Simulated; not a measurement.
# YAu under pressure: fit and missing row

YAu, Pm-3m, a = 3.604 Å. The structure is a COD entry; whether it is the stable form wasn't checked. The program: PBE, PAW, 420 eV, Γ-centred 12×12×12 mesh on 2 atoms, Gaussian smearing 0.10 eV; no spin polarisation. Cell and atoms are relaxed at each pressure, and no other structure is tried, so the rows at high pressure may lie past a change of phase.

```
V (Å³/atom) P (GPa)
          ?    60.00
     18.867    29.97
     20.565    14.99
     21.666     8.00
     22.673     3.00
     23.415    -0.01
     24.315    -3.01
```

Take V0 = 23.415 Å³/atom, count pressures from its P0 = -0.01 GPa, fit the third-order Birch–Murnaghan form to the other rows, and predict the missing volume.

With the Eulerian strain f = ½[(V0/V)^(2/3) − 1] and y = (P − P0)/[3f(1 + 2f)^(5/2)], the form is the line y = B0 + 1.5 B0 (B0′ − 4) f. Rows (f, y): 0.07743, 90.0; 0.04519, 89.1; 0.02656, 88.3; 0.01085, 87.6; -0.01242, 85.7. Means f = 0.02952, y = 88.140; Σ(Δf)² = 0.004657, ΣΔfΔy = 0.2161; the slope is their ratio. y = 86.77 + 46.40 f GPa, so B0 = 86.8 GPa and B0′ = 4 + 2 × (46.40)/(3 × 86.77) = 4.36. P = 60.00 GPa is met at f = 0.12416 (y = 92.53), so V = V0 (1 + 2f)^(−3/2) = 16.788 Å³/atom. The run gave 16.708 Å³/atom, so the fit is 0.080 Å³/atom too high, 1.1 % of the span of the series, against an rms of 0.006 Å³/atom on the fitted rows. The row lies outside the fitted range. The points of y bend away from a line: a fourth-order term fitted to them gives P = 59.54 GPa at this row's volume (the line 61.52, the run 60.00). Also, this row ran on the mesh 14×14×14, its neighbour on 12×12×12, which can shift it a little.

The mesh isn't the same in all rows (12×12×12, 14×14×14). Spin–orbit coupling is left out, which can shift energies with elements as heavy as these.

Cost: 7 of the runs behind this (inputs of 2 atoms) needed 13 to 49 s of wall time each (median 14 s), on one thread of Intel Xeon at 2.5 GHz (Skylake/Cascade Lake), where recorded. Of these: PBE cell relaxation, 49 s. Launch command of the longest: `dft run input.yaml --threads 1 --pin off --max-ram 2560MiB --backend cpu --events-out ev --progress --plain --runs-dir out`. Some hosts were shared, so the times are rough. The program was a development build.
